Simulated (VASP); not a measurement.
Input of a VASP 6.6.1 run:

INCAR

```
  PREC = Accurate
  ENCUT = 520
  EDIFF = 1E-7
  ISMEAR = -1
  SIGMA = 0.05
  LREAL = F
  LASPH = T
  NELM = 100
  ALGO = Normal
  ISIF = 2
  LWAVE = F
  LCHARG = F
  GGA = PE
  NBANDS = 16
```

KPOINTS

```
Automatic mesh
0
Gamma
  9 9 9
```

Contents of POSCAR:

```
SnSb
1.0
    3.5020000000     -0.0525300000     -0.0525300000
   -0.0525300000      3.5020000000     -0.0525300000
   -0.0525300000     -0.0525300000      3.5020000000
Sn Sb
1 1
Direct
    0.5000000000      0.5000000000      0.5000000000
    0.0000000000      0.0000000000      0.0000000000
```

Potentials or basis: VASP PAW PBE potentials, release 64 (Sn_d, Sb).

Run with:

```bash
$ cat potpaw_PBE.64/Sn_d/POTCAR potpaw_PBE.64/Sb/POTCAR > POTCAR
$ mpirun -np 1 vasp_std > vasp.out
```

(1) Predict the band gap on the k mesh.

(2) What does it give for the pressure?

Results:

(1) none (metal or under the smearing width).

(2) 23.5 GPa.

Caveat: so large a pressure means that the cell lies far from this level's equilibrium, or that cutoff or potentials fall short.

The PBE single point behind this (2 atoms in its input) needed 30 s on one MPI rank of Intel Xeon Platinum 8488C (Sapphire Rapids). The host was shared with other jobs, which can slow a run.
